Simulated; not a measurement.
The following input was run with an electronic-structure code.

```yaml
crystal:
  lattice:
    - [0.0, 4.0616751068, 4.0616751068]
    - [4.0616751068, 0.0, 4.0616751068]
    - [4.0616751068, 4.0616751068, 0.0]
  atoms:
    - { symbol: Co, position: [0.25, 0.25, 0.25], spin: 2.54 }
    - { symbol: Co, position: [0.0, 0.0, 0.0], spin: 2.54 }
    - { symbol: Ni, position: [0.625, 0.125, 0.625], spin: -0.94 }
    - { symbol: Ni, position: [0.625, 0.625, 0.125], spin: -0.94 }
    - { symbol: Ni, position: [0.125, 0.625, 0.625], spin: -0.94 }
    - { symbol: Ni, position: [0.625, 0.625, 0.625], spin: -0.94 }
    - { symbol: O, position: [0.85510122, 0.38163293, 0.38163293] }
    - { symbol: O, position: [0.38163293, 0.38163293, 0.38163293] }
    - { symbol: O, position: [0.86836707, 0.39489878, 0.86836707] }
    - { symbol: O, position: [0.86836707, 0.86836707, 0.39489878] }
    - { symbol: O, position: [0.38163293, 0.38163293, 0.85510122] }
    - { symbol: O, position: [0.38163293, 0.85510122, 0.38163293] }
    - { symbol: O, position: [0.39489878, 0.86836707, 0.86836707] }
    - { symbol: O, position: [0.86836707, 0.86836707, 0.86836707] }
basis:
  ecutwfc: 420
kpoints:
  mp_grid: { grid: [8, 8, 8] }
hamiltonian:
  xc: pbe
scf:
  occupations: { method: gaussian, width: 0.1 }
output:
  forces: true
  stress: true
  eigenvalues: true
  populations: true
magnetization:
  spin_polarized: true
```

Launched with
```bash
dft run input.yaml --threads 4 --pin off --max-ram 9216MiB --backend cpu --events-out ev --progress --plain --runs-dir out
```

Level of theory: DFT PBE, scalar-relativistic, plane waves, PAW.

From the run's log, abridged (iterations and final results):

```
SCF iter   1: F=—  HF=-38137.277407 eV  |F-HF|=—  |Δ(HF+E_count)|=         —  Δρ=1.13e-1 (↑1.13e-1 ↓8.19e-2) dr2=3.50e1  dr2_m=6.48e-1  M=2.051 μB ∫|m|=7.363 μB  β_m=0.30  ethr=3.10e-3  ⟨swp⟩=5.6  Hψ=18931  notcnv=0  defer=42
Mixer restart at iter 1: flushing history
spin=Collinear: Kerker preconditioning applied to the charge; magnetization (m = ρ↑ − ρ↓) channel mixes plain (no charge-response kernel on spin).
SCF iter   2: F=—  HF=-38141.208112 eV  |F-HF|=—  |Δ(HF+E_count)|=    3.93e0  Δρ=5.06e-2 (↑5.06e-2 ↓3.28e-2) dr2=4.69e0  dr2_m=5.99e-1  M=2.000 μB ∫|m|=8.549 μB  β_m=0.36  ethr=3.10e-3  ⟨swp⟩=3.0  Hψ=11657  notcnv=0  defer=701
SCF iter   3: F=—  HF=-38142.725483 eV  |F-HF|=—  |Δ(HF+E_count)|=    1.52e0  Δρ=2.95e-2 (↑2.95e-2 ↓2.63e-2) dr2=2.57e0  dr2_m=2.86e-1  M=2.000 μB ∫|m|=8.836 μB  β_m=0.56  ethr=3.05e-3  ⟨swp⟩=2.1  Hψ=7070  notcnv=0  defer=687
SCF iter   4: F=—  HF=-38143.264152 eV  |F-HF|=—  |Δ(HF+E_count)|=   5.39e-1  Δρ=1.43e-2 (↑1.30e-2 ↓1.43e-2) dr2=5.34e-1  dr2_m=1.20e-2  M=2.000 μB ∫|m|=9.055 μB  β_m=0.51  ethr=1.67e-3  ⟨swp⟩=2.2  Hψ=8253  notcnv=0  defer=687
SCF iter   5: F=—  HF=-38143.242191 eV  |F-HF|=—  |Δ(HF+E_count)|=   2.20e-2  Δρ=8.23e-3 (↑8.23e-3 ↓6.47e-3) dr2=2.18e-1  dr2_m=1.50e-2  M=2.000 μB ∫|m|=9.291 μB  β_m=0.74  ethr=3.47e-4  ⟨swp⟩=2.1  Hψ=8578  notcnv=0  defer=682
SCF iter   6: F=—  HF=-38143.296928 eV  |F-HF|=—  |Δ(HF+E_count)|=   5.47e-2  Δρ=5.23e-3 (↑3.15e-3 ↓5.23e-3) dr2=5.60e-2  dr2_m=4.19e-3  M=2.000 μB ∫|m|=9.238 μB  β_m=0.76  ethr=1.41e-4  ⟨swp⟩=2.1  Hψ=8319  notcnv=0  defer=682
SCF iter   7: F=—  HF=-38143.299723 eV  |F-HF|=—  |Δ(HF+E_count)|=   2.80e-3  Δρ=3.01e-3 (↑1.28e-3 ↓3.01e-3) dr2=1.68e-2  dr2_m=1.63e-3  M=2.000 μB ∫|m|=9.227 μB  β_m=0.88  ethr=3.64e-5  ⟨swp⟩=2.0  Hψ=7382  notcnv=0  defer=682
SCF iter   8: F=—  HF=-38143.300268 eV  |F-HF|=—  |Δ(HF+E_count)|=   5.45e-4  Δρ=6.57e-4 (↑6.57e-4 ↓3.27e-4) dr2=7.70e-4  dr2_m=9.97e-5  M=2.000 μB ∫|m|=9.266 μB  β_m=0.92  ethr=1.09e-5  ⟨swp⟩=2.3  Hψ=9133  notcnv=0  defer=682
SCF iter   9: F=—  HF=-38143.300596 eV  |F-HF|=—  |Δ(HF+E_count)|=   3.28e-4  Δρ=7.86e-4 (↑2.95e-4 ↓7.86e-4) dr2=1.33e-3  dr2_m=9.15e-5  M=2.000 μB ∫|m|=9.281 μB  β_m=0.92  ethr=5.00e-7  ⟨swp⟩=2.0  Hψ=8312  notcnv=0  defer=682
SCF iter  10: F=—  HF=-38143.300596 eV  |F-HF|=—  |Δ(HF+E_count)|=   4.40e-7  Δρ=2.61e-4 (↑2.61e-4 ↓1.61e-4) dr2=1.07e-4  dr2_m=2.86e-5  M=2.000 μB ∫|m|=9.269 μB  β_m=0.85  ethr=5.00e-7  ⟨swp⟩=2.0  Hψ=6590  notcnv=0  defer=682
SCF iter  11: F=—  HF=-38143.300578 eV  |F-HF|=—  |Δ(HF+E_count)|=   1.86e-5  Δρ=2.79e-4 (↑4.21e-5 ↓2.79e-4) dr2=6.34e-5  dr2_m=2.30e-5  M=2.000 μB ∫|m|=9.266 μB  β_m=0.92  ethr=6.98e-8  ⟨swp⟩=2.5  Hψ=8573  notcnv=0  defer=682
SCF iter  12: F=—  HF=-38143.300724 eV  |F-HF|=—  |Δ(HF+E_count)|=   1.47e-4  Δρ=3.66e-5 (↑2.53e-5 ↓3.66e-5) dr2=2.22e-6  dr2_m=4.35e-7  M=2.000 μB ∫|m|=9.267 μB  β_m=0.96  ethr=4.12e-8  ⟨swp⟩=2.0  Hψ=9920  notcnv=0  defer=682
SCF iter  13: F=—  HF=-38143.300724 eV  |F-HF|=—  |Δ(HF+E_count)|=   1.85e-7  Δρ=1.11e-5 (↑1.11e-5 ↓1.01e-5) dr2=4.15e-7  dr2_m=8.61e-9  M=2.000 μB ∫|m|=9.266 μB  β_m=0.89  ethr=1.44e-9  ⟨swp⟩=2.0  Hψ=8293  notcnv=0  defer=682
SCF iter  14: F=—  HF=-38143.300724 eV  |F-HF|=—  |Δ(HF+E_count)|=   3.84e-8  Δρ=5.30e-6 (↑5.30e-6 ↓5.18e-6) dr2=1.15e-7  dr2_m=5.24e-10  M=2.000 μB ∫|m|=9.266 μB  β_m=0.95  ethr=2.69e-10  ⟨swp⟩=2.1  Hψ=8322  notcnv=0  defer=682
SCF iter  15: F=—  HF=-38143.300724 eV  |F-HF|=—  |Δ(HF+E_count)|=   5.62e-9  Δρ=1.90e-6 (↑1.90e-6 ↓1.18e-6) dr2=6.34e-9  dr2_m=1.08e-9  M=2.000 μB ∫|m|=9.266 μB  β_m=0.81  ethr=7.46e-11  ⟨swp⟩=1.3  Hψ=6025  notcnv=0  defer=682
SCF iter  16: F=-38143.300724 eV  HF=-38143.300724 eV  |F-HF|=2.08e-8  |Δ(HF+E_count)|=  1.67e-10  Δρ=3.77e-6 (↑1.05e-6 ↓3.77e-6) dr2=2.36e-8  dr2_m=2.87e-9  M=2.000 μB ∫|m|=9.266 μB  ethr=4.12e-12  ⟨swp⟩=8.3  Hψ=23464  notcnv=0
SCF 1 converged in 16 iterations: F = -38143.300724 eV  dr2 = 2.36e-8
SCF converged after 16 iterations
Magnetization: 2.0000 μB (78.0000 up, 76.0000 down)
Absolute magnetization: 9.2659 μB (∫|ρ↑−ρ↓|, with the PAW one-centre terms)
Spin contamination: 3.4627 ħ² per cell (⟨S²⟩ above its minimum at these occupations)
Per-site moments (μB) at R_I (Å): [(2.28743381, 0.76398405), (2.28743381, 0.76398405), (-0.85776807, 0.81609987), (-0.85776807, 0.81609987), (-0.85776807, 0.81609987), (-0.85776807, 0.81609987), (0.04901284, 0.76398405), (0.04901284, 0.76398405), (0.04901284, 0.76398405), (0.04901284, 0.76398405), (0.04901284, 0.76398405), (0.04901284, 0.76398405), (0.04901284, 0.76398405), (0.04901284, 0.76398405)]
Free energy (F): -38143.300724 eV
Harris-Foulkes:  -38143.300724 eV  (|F-HF|=2.08e-8)
Internal energy: -38143.277057 eV  (E = F + TS)
E sigma→0 (E₀):  -38143.288891 eV
Entropy (-TS):   -0.023667 eV (-1.691 meV/atom)
Fermi energy:    12.088133 eV
--- Per-component energies (eV) ---
  E_band       = -2229.576877
  E_kinetic    = 3394.534194
  E_local      = -25864.964055  (includes V_loc(G=0)·N_el)
  E_nonlocal   = 3848.104267
  E_hartree    = 10656.751123
  E_xc         = -1234.258780
  E_vxc        = -1583.682226  (∫ρ·V_xc dr)
  E_paw        = -10802.349358  (= ΣΔE_a)
  E_vpaw       = -3337.101967  (= ΣTr[D̂ρ^β])
  E_aug_tail   = 0.021590  (compensation charges beyond the density's cutoff)
  E_ewald      = -18141.116038
  E_smearing   = -0.023667  (= −TS)
--- Forces (eV/Å), atoms counted from 1 ---
  atom   1  Co     0.00000000     0.00000000     0.00000000
  atom   2  Co     0.00000000     0.00000000     0.00000000
  atom   3  Ni     0.00000000     0.00000000     0.00000000
  atom   4  Ni     0.00000000     0.00000000     0.00000000
  atom   5  Ni     0.00000000     0.00000000     0.00000000
  atom   6  Ni     0.00000000     0.00000000     0.00000000
  atom   7  O      0.18991272    -0.18991272    -0.18991272
  atom   8  O      0.18991272     0.18991272     0.18991272
  atom   9  O      0.18991272    -0.18991272     0.18991272
  atom  10  O      0.18991272     0.18991272    -0.18991272
  atom  11  O     -0.18991272    -0.18991272     0.18991272
  atom  12  O     -0.18991272     0.18991272    -0.18991272
  atom  13  O     -0.18991272     0.18991272     0.18991272
  atom  14  O     -0.18991272    -0.18991272    -0.18991272
--- Stress (GPa, compression-positive) ---
        3.775519       0.000000       0.000000
        0.000000       3.775519       0.000000
        0.000000       0.000000       3.775519
  P = ⅓ Tr σ = 3.7755 GPa (37.755 kbar)
--- Band table (eV; the first three rows and the last of 58) ---
  k-point 0 ↑: bands = ["-91.1549", "-91.1518", "-91.1518", "-91.1518", "-85.3091", "-85.3089", "-51.5849", "-51.5744", "-51.5744", "-51.5744", "-51.5698", "-51.5698", "-51.5571", "-51.5571", "-51.5571", "-51.5448", "-51.5448", "-51.5448", "-48.5569", "-48.5569", "-48.5569", "-48.5558", "-48.5558", "-48.5558", "-8.2369", "-6.8587", "-6.7397", "-6.7397", "-6.7397", "-6.6285", "-6.6285", "-6.6285", "3.8519", "4.7203", "4.7203", "4.7203", "5.0270", "5.3942", "5.3942", "6.1021", "6.1021", "6.1021", "6.6462", "6.6462", "6.6462", "6.8721", "6.8721", "7.5749", "7.5749", "7.5749", "8.5219", "8.5219", "8.5219", "8.6935", "8.6935", "8.6935", "9.0568", "9.0568", "9.8026", "9.8026", "9.9640", "9.9640",  ...
  k-point 1 ↑: bands = ["-91.1548", "-91.1519", "-91.1518", "-91.1518", "-85.3090", "-85.3089", "-51.5839", "-51.5741", "-51.5740", "-51.5740", "-51.5695", "-51.5695", "-51.5575", "-51.5575", "-51.5571", "-51.5461", "-51.5450", "-51.5450", "-48.5569", "-48.5569", "-48.5569", "-48.5558", "-48.5558", "-48.5558", "-8.1929", "-6.8883", "-6.7775", "-6.7395", "-6.7395", "-6.6304", "-6.6304", "-6.6250", "3.9241", "4.7731", "4.7731", "4.7936", "5.0234", "5.4366", "5.4366", "6.1087", "6.1087", "6.1389", "6.5576", "6.5576", "6.6451", "6.9514", "6.9514", "7.5375", "7.5393", "7.5393", "8.3060", "8.3060", "8.4881", "8.5769", "8.6128", "8.6128", "9.2506", "9.2506", "9.7569", "9.7569", "9.9537", "10.0095", ...
  k-point 2 ↑: bands = ["-91.1546", "-91.1521", "-91.1518", "-91.1518", "-85.3090", "-85.3089", "-51.5817", "-51.5730", "-51.5730", "-51.5727", "-51.5687", "-51.5687", "-51.5589", "-51.5589", "-51.5571", "-51.5497", "-51.5454", "-51.5454", "-48.5570", "-48.5570", "-48.5569", "-48.5559", "-48.5558", "-48.5558", "-8.0669", "-7.0378", "-6.7878", "-6.7388", "-6.7388", "-6.6383", "-6.6350", "-6.6350", "4.1170", "4.9130", "4.9130", "4.9462", "5.0430", "5.5543", "5.5543", "6.1192", "6.1192", "6.2306", "6.4120", "6.4120", "6.6627", "7.0607", "7.0607", "7.4533", "7.4533", "7.4600", "7.9425", "7.9425", "8.0081", "8.4537", "8.4537", "8.6977", "9.5094", "9.5094", "9.7241", "9.7241", "9.8524", "10.0737", ...
  k-point 28 ↓: bands = ["-92.3039", "-92.3039", "-92.3024", "-92.3024", "-82.3341", "-82.3341", "-52.7080", "-52.7080", "-52.6922", "-52.6922", "-52.6764", "-52.6764", "-52.6733", "-52.6733", "-52.6699", "-52.6699", "-52.6678", "-52.6678", "-45.6569", "-45.6569", "-45.6561", "-45.6561", "-45.6552", "-45.6552", "-7.3428", "-7.3428", "-6.9672", "-6.9672", "-6.5355", "-6.5355", "-6.5206", "-6.5206", "5.0961", "5.0961", "5.4747", "5.4747", "5.8592", "5.8592", "5.9967", "5.9967", "6.1377", "6.1377", "6.5107", "6.5107", "6.8165", "6.8165", "6.9637", "6.9637", "7.0473", "7.0473", "7.7222", "7.7222", "8.2327", "8.2327", "8.3968", "8.3968", "10.0032", "10.0032", "10.0513", "10.0513", "10.2113", "10. ...
--- Löwdin populations: 14 sites ---
  site symbol q [e]    m [muB]
     0     Co     15.7557     2.4068
     1     Co     15.7557     2.4068
     2     Ni     16.8612    -0.8395
     3     Ni     16.8612    -0.8395
     4     Ni     16.8612    -0.8395
     5     Ni     16.8612    -0.8395
     6      O      6.7965     0.0636
     7      O      6.7965     0.0636
     8      O      6.7965     0.0636
     9      O      6.7965     0.0636
    10      O      6.7965     0.0636
    11      O      6.7965     0.0636
    12      O      6.7965     0.0636
    13      O      6.7965     0.0636
  spilling = 0.004362 (of n_electrons = 154.000000)
```

Self-consistency was reached.

Time: 31 s on 4 threads of Arm Neoverse V1 (shared host), peak memory 1 GiB.